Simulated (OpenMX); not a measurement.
Crystal: YS.

```xyz
2
Lattice="0.0000 2.7437 2.7437 2.7437 0.0000 2.7437 2.7437 2.7437 0.0000" Properties=species:S:1:pos:R:3 pbc="T T T"
Y     2.7437    2.7437    2.7437
S     0.0000    0.0000    0.0000
```

```yaml
Program: OpenMX 3.8.5
Task: single point
Functional: PBE
Potentials_or_basis: OpenMX 2013 PBE set, Y8.0-s3p2d2, S7.0-s2p2d1f1, grid cutoff 400 Ry
k_mesh: 9 × 9 × 9
Occupations: fermi-dirac, width 0.05 eV
Spin: no spin polarisation
```

On this cell: pressure 3.6 GPa; largest force zero by symmetry; band gap on the k mesh none (metal or under the smearing width).

The same run follows on a disturbed copy (atoms moved at random, drawn with an rms of 0.05 Å):

```
CELL_PARAMETERS angstrom
0.00000 2.74365 2.74365
2.74365 0.00000 2.74365
2.74365 2.74365 0.00000
ATOMIC_POSITIONS crystal
Y 0.49795 0.50090 0.49032
S 0.99014 0.01013 0.00429
```

Question: What does the disturbed cell give?

Answer: The energy (extrapolated to zero smearing) moves by +8.3 meV/atom; pressure 3.7 GPa; largest force 0.509 eV/Å; band gap on the k mesh none (metal or under the smearing width).

Forces on the atoms (eV/Å):
```
Y    0.491  0.129  0.028
S   -0.491 -0.129 -0.028
```

Caveats: the basis of atomic orbitals isn't converged, which shifts pressures, moduli and gaps.

Time and hardware: of two timed runs behind this (PBE single point; inputs of 2 atoms), the shorter took 81 s of wall time and the longer 88 s, on one thread of Arm Neoverse V2. Launch command: `openmx YS.dat -nt 1 > YS.std`. The hosts were shared with other jobs.
